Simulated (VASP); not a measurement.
# MgBr2 (P-3m1) in VASP: further runs, part 2 of 2

VASP 6.6.1. Earlier steps stand in the parts before.

### Step 6. Single point, PBEsol

INCAR reads:

```
SYSTEM = MgBr2
PREC = Accurate ; ENCUT = 460
EDIFF = 1E-6 ; ISMEAR = 0
SIGMA = 0.5 ; LREAL = .FALSE.
LASPH = .TRUE. ; NELM = 100
ALGO = Normal ; ISIF = 2
LWAVE = .FALSE. ; LCHARG = .FALSE.
GGA = PS ; NBANDS = 15
ADDGRID = .FALSE.
```

KPOINTS reads:

```
regular mesh
0
G
  6 6 3
  0 0 0
```

POSCAR reads:

```
MgBr2
1.0
    3.8100000000      0.0000000000      0.0000000000
   -1.9050000000      3.2995567884      0.0000000000
    0.0000000000      0.0000000000      6.2600000000
Br Mg
2 1
Direct
    0.6666666667      0.3333333333      0.7500000000
    0.3333333333      0.6666666667      0.2500000000
    0.0000000000      0.0000000000      0.0000000000
```

Potentials or basis: VASP PAW PBE potentials, release 64 (Br, Mg).

Started as:

```
$ cat potpaw_PBE.64/Br/POTCAR potpaw_PBE.64/Mg/POTCAR > POTCAR
$ mpirun -np 1 vasp_std > vasp.out
```

OUTCAR:

```text
SYSTEM = MgBr2
   PREC = Accurate
   ENCUT = 460
   EDIFF = 1E-6
   ISMEAR = 0
   LREAL = .FALSE.
   LASPH = .TRUE.
   NELM = 100
   ISIF = 2
   GGA = PS

 Found     17 irreducible k-points:

 Following reciprocal coordinates:
            Coordinates               Weight
  0.000000  0.000000  0.000000      1.000000
  0.166667  0.000000  0.000000      6.000000
  0.333333  0.000000  0.000000      6.000000
  0.500000  0.000000  0.000000      3.000000
  0.166667  0.166667  0.000000      6.000000
  0.333333  0.166667  0.000000     12.000000
   k-points           NKPTS =     17   k-points in BZ     NKDIM =     17   number of bands    NBANDS=     15
   number of dos      NEDOS =    301   number of ions     NIONS =      3
   total plane-waves  NPLWV =  37632
   dimension x,y,z NGX =    28 NGY =   28 NGZ =   48
   dimension x,y,z NGXF=    56 NGYF=   56 NGZF=   96
   ions per type =               2   1
   NGX,Y,Z   is equivalent  to a cutoff of  12.22, 12.22, 12.75 a.u.
   NGXF,Y,Z  is equivalent  to a cutoff of  24.44, 24.44, 25.49 a.u.
 SYSTEM =  MgBr2
   PREC   = accura    normal or accurate (medium, high low for compatibility)
   ISTART =      0    job   : 0-new  1-cont  2-samecut
   ICHARG =      2    charge: 1-file 2-atom 10-const
   ISPIN  =      1    spin polarized calculation?
   LNONCOLLINEAR =      F non collinear calculations
   LSORBIT =      F    spin-orbit coupling
   LASPH  =      T    aspherical Exc in radial PAW
[... 152 lines left out ...]
      2     -12.7159      2.00000
      3      -2.9338      2.00000
      4      -2.2539      2.00000
      5      -1.6624      2.00000
      6      -1.3132      2.00000
      7      -0.7080      2.00000
      8      -0.5063      2.00000
      9       6.0319      0.00000
     10       7.6265      0.00000
     11       7.7498      0.00000
     12       8.9221      0.00000
     13       9.6920      0.00000
     14      10.3159      0.00000
     15      11.2997      0.00000

 [... further k-points ...]

------------------------ aborting loop because EDIFF is reached ----------------------------------------

  FORCE on cell =-STRESS in cart. coord.  units (eV):
  Direction    XX          YY          ZZ          XY          YZ          ZX
  --------------------------------------------------------------------------------------
  -------------------------------------------------------------------------------------
  Total       -0.3537104     -0.3537104     -0.7953432     -0.0000000      0.0000000     -0.0000000
  in kB       -7.2011765     -7.2011765    -16.1923624     -0.0000000      0.0000000     -0.0000000
  external PRESSURE =     -10.1982385 kB  Pullay stress =       0.0000000 kB

 VOLUME and BASIS-vectors are now :
 -----------------------------------------------------------------------------
  energy-cutoff  :      460.00
  volume of cell :       78.70
      direct lattice vectors                 reciprocal lattice vectors
     3.810000000  0.000000000  0.000000000     0.262467192  0.151535504  0.000000000
    -1.905000000  3.299556788  0.000000000     0.000000000  0.303071007  0.000000000
     0.000000000  0.000000000  6.260000000     0.000000000  0.000000000  0.159744409

 POSITION                                       TOTAL-FORCE (eV/Angst)
 -----------------------------------------------------------------------------------
      1.90500      1.09985      4.69500        -0.000000      0.000000      0.411032
     -0.00000      2.19970      1.56500        -0.000000     -0.000000     -0.411032
      0.00000      0.00000      0.00000         0.000000      0.000000      0.000000
 -----------------------------------------------------------------------------------
    total drift:                                0.000000     -0.000000     -0.000000

  FREE ENERGIE OF THE ION-ELECTRON SYSTEM (eV)
  ---------------------------------------------------
  free  energy   TOTEN  =        -9.9169703104 eV

  energy  without entropy=       -9.9169703100  energy(sigma->0) =       -9.91697031
```

OSZICAR:

```text
N       E                     dE             d eps       ncg     rms          rms(c)
DAV:   1     0.806742343686E+02    0.80674E+02   -0.60225E+03   510   0.795E+02
DAV:   2    -0.386671961622E+01   -0.84541E+02   -0.77567E+02   727   0.148E+02
DAV:   3    -0.100895071455E+02   -0.62228E+01   -0.62006E+01   699   0.459E+01
DAV:   4    -0.101399975478E+02   -0.50490E-01   -0.50486E-01   587   0.503E+00
DAV:   5    -0.101404240374E+02   -0.42649E-03   -0.42648E-03   685   0.469E-01    0.411E+00
DAV:   6    -0.995101207977E+01    0.18941E+00   -0.17941E-01   566   0.231E+00    0.252E+00
DAV:   7    -0.991859463725E+01    0.32417E-01   -0.10350E-01   615   0.172E+00    0.831E-01
DAV:   8    -0.991699287545E+01    0.16018E-02   -0.61080E-03   573   0.493E-01    0.502E-02
DAV:   9    -0.991696334717E+01    0.29528E-04   -0.41147E-04   685   0.147E-01    0.537E-02
DAV:  10    -0.991696791742E+01   -0.45702E-05   -0.35146E-05   573   0.377E-02    0.273E-02
DAV:  11    -0.991696987347E+01   -0.19561E-05   -0.35991E-06   657   0.129E-02    0.407E-03
DAV:  12    -0.991697031044E+01   -0.43696E-06   -0.10812E-06   465   0.669E-03
   1 F= -.99169703E+01 E0= -.99169703E+01  d E =-.468353E-09
```

It took 7.8 s on 1 thread of Intel Xeon 6975P-C (Granite Rapids), shared host; peak memory 0.19 GiB.

The run converged, but some of its settings lie outside the range that counts as converged, so its numbers aren't taken as properties of the crystal.

What came out:

```
Free energy            : -9.9170 eV
Pressure               : -1.0 GPa
Largest force          : 0.411 eV/Å
Band gap on the k mesh : 4.11 eV, direct
```

Caveat: the PAW data sets were made with another functional, which shifts forces and pressure a little; the cell's inner coordinates are idealised or old, which leaves forces on the atoms; this functional lacks dispersion, which binds the layers, so the pressure and a relaxed spacing across them are unreliable.
